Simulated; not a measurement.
The system is HgS.

```
Hg S
1.0
     0.00000    2.92585    2.92585
     2.92585    0.00000    2.92585
     2.92585    2.92585    0.00000
Hg S
1 1
Cartesian
  0.0000 0.0000 0.0000
  4.3888 4.3888 4.3888
```

Measurements of this composition are mostly on another form, of space group No. 152.

| Property | Result |
| --- | --- |
| Program | unnamed code |
| Task | relaxation of cell and atoms |
| Functional | PBE |
| Dispersion | D4 |
| Potentials or basis | built-in PAW |
| Cutoff | 420 eV (not typed: the program's choice for these potentials) |
| k mesh | 8 × 8 × 8 |
| Occupations | fermi-dirac, width 0.05 eV |
| Spin | no spin polarisation |

At the start: volume 25.05 Å³/atom.

Where does the relaxation end?

It ends after 3 steps and the volume is 25.87 Å³/atom (+3.3 %); space group F-43m (No. 216, to 0.05 Å).

The path:
```
step  energy change (eV)  largest force (eV/Å)  volume (Å³)
   1              0.0000                0.0000        50.09
   2             -0.0095                0.0000        51.75
   3             -0.0098                0.0000        51.75
```

Final structure:
```yaml
crystal:
  lattice:
    - [0.00000, 2.95773, 2.95773]
    - [2.95773, 0.00000, 2.95773]
    - [2.95773, 2.95773, 0.00000]
  atoms:
    - { symbol: Hg, position: [0.00000, 0.00000, 0.00000] }
    - { symbol: S, position: [0.75000, 0.75000, 0.75000] }
```

Caveat: the plane-wave basis is chosen anew once the cell has moved, so the energies of steps on either side of that aren't comparable.

Timing: the PBE+D4 cell relaxation behind this (2 atoms in its input) took 7.3 s on 2 threads of Intel Xeon at 2.5 GHz (Skylake/Cascade Lake), with a peak memory of 0.36 GiB. The command was `dft run input.yaml --threads 2 --pin off --max-ram 5632MiB --backend cpu --events-out ev --progress --plain --runs-dir out`. The host was shared with other jobs. The program was a development build.
